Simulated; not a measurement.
## ZnNi, one cell by several methods

```yaml
crystal:
  lattice:
    - [2.75418, 0.00000, 0.00000]
    - [0.00000, 2.75418, 0.00000]
    - [0.00000, 0.00000, 3.21400]
  atoms:
    - { symbol: Zn, position: [0.50000, 0.50000, 0.50000] }
    - { symbol: Ni, position: [0.00000, 0.00000, 0.00000] }
```

Atoms are numbered in the order listed.

The conventional cell has a = 2.754 Å, b = 2.754 Å, c = 3.214 Å, α = 90.00°, β = 90.00°, γ = 90.00°. Zn (atom 1) has 8 Ni at 2.52 Å and 4 Zn at 2.75 Å as nearest neighbours. Ni (atom 2) is surrounded by 8 Zn at 2.52 Å and 4 Ni at 2.75 Å.

The cell is COD entry 1538139, as deposited and not checked against the literature; nothing was relaxed. It is an old determination, and later ones may differ.

All numbers are computed: DFT, PBE, PAW with the program's default frozen-core files, scalar-relativistic; DFT, PBE, all-electron LAPW, scalar-relativistic.

For PAW: a Γ-centred 15×15×13 k mesh, Fermi–Dirac smearing of 0.05 eV, cutoff 420 eV, spin-polarised from start moments Ni2 1.5 μB (the moments died away, and the run ended non-magnetic). LAPW targets a basis error of 0.25 meV/atom. The runs share mesh, smearing and spin set-up. Plane-wave (PAW) pressures include the program's estimate of the Pulay term.

Stress and pressure are positive in compression.

Levels count from the Fermi level.

PAW results:

| quantity | PAW |
| --- | --- |
| pressure (GPa) | -1.36 |
| stress xx (GPa) | -1.83 |
| stress zz (GPa) | -0.42 |
| highest filled level at Z (eV) | -0.759 |
| lowest empty level at Z (eV) | 13.627 |
| highest filled level at M (eV) | -0.337 |
| lowest empty level at M (eV) | 4.308 |
| highest filled level at X (eV) | -0.975 |
| lowest empty level at X (eV) | 0.273 |

Q: What does LAPW (all electrons) give for the same quantities?

A: 
```tsv
quantity	LAPW
pressure (GPa)	-1.36
stress xx (GPa)	-1.83
stress zz (GPa)	-0.42
highest filled level at Z (eV)	-0.759
lowest empty level at Z (eV)	13.635
highest filled level at M (eV)	-0.337
lowest empty level at M (eV)	4.308
highest filled level at X (eV)	-0.974
lowest empty level at X (eV)	0.273
```

Run times: of two timed runs behind this (inputs of 2 atoms), the shorter took 45 s of wall time and the longer 3.1 min, on one thread of Arm Neoverse V1. Launch command: `dft run input.yaml --threads 1 --pin off --max-ram 3072MiB --backend cpu --events-out ev --progress --plain --runs-dir out`. The hosts were shared, so the times are rough. The program was a development build.
